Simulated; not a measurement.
# Moving the choice of potentials or basis in CsFe2As2

```
Cs As Fe
1.0
    -1.83584    1.83584    8.00644
     1.83584   -1.83584    8.00644
     1.83584    1.83584   -8.00644
Cs As Fe
1 2 2
Direct
  0.00000 0.00000 0.00000
  0.34437 0.34437 0.00000
  0.65563 0.65563 0.00000
  0.25000 0.75000 0.50000
  0.75000 0.25000 0.50000
```

The cell is a database's computed one, not the measured one.

Kept alike: task single point; functional PBEsol; k mesh 10 × 10 × 10; occupations fermi-dirac, width 0.05 eV; collinear spin, ferromagnetic start. Program: an electronic-structure code. Cutoffs run from 844 to 1605 eV. The mesh is that of the run's cell of 5 atoms. No spin-orbit coupling.

```csv
choice of potentials or basis,moment of the cell (μB)
built-in PAW (files of its older set among them) (made for PBE),1.99
JTH PAW (made for PBE),2.00
PseudoDojo standard (PBEsol files),2.16
PseudoDojo stringent (PBEsol files),2.09
```

For a metal such a mesh leaves the last digits unconverged. The runs hold the magnetic state that their start led to, which needn't be the lowest.

What does the choice of potentials or basis change here?

The moment of the cell runs from 1.99 (built-in PAW (files of its older set among them) (made for PBE)) to 2.16 μB (PseudoDojo standard (PBEsol files)).

Cost: 4 timed runs behind this (PBEsol single point; inputs of 5 atoms) took 93 s to 2.8 min of wall time each, on 2 threads of Intel Xeon 6975P-C (Granite Rapids). Launch command: `dft run input.yaml --threads 2 --pin off --max-ram 5632MiB --backend cpu --events-out ev --progress --plain --runs-dir out`. The hosts were shared, so the times are rough. The program was a development build.
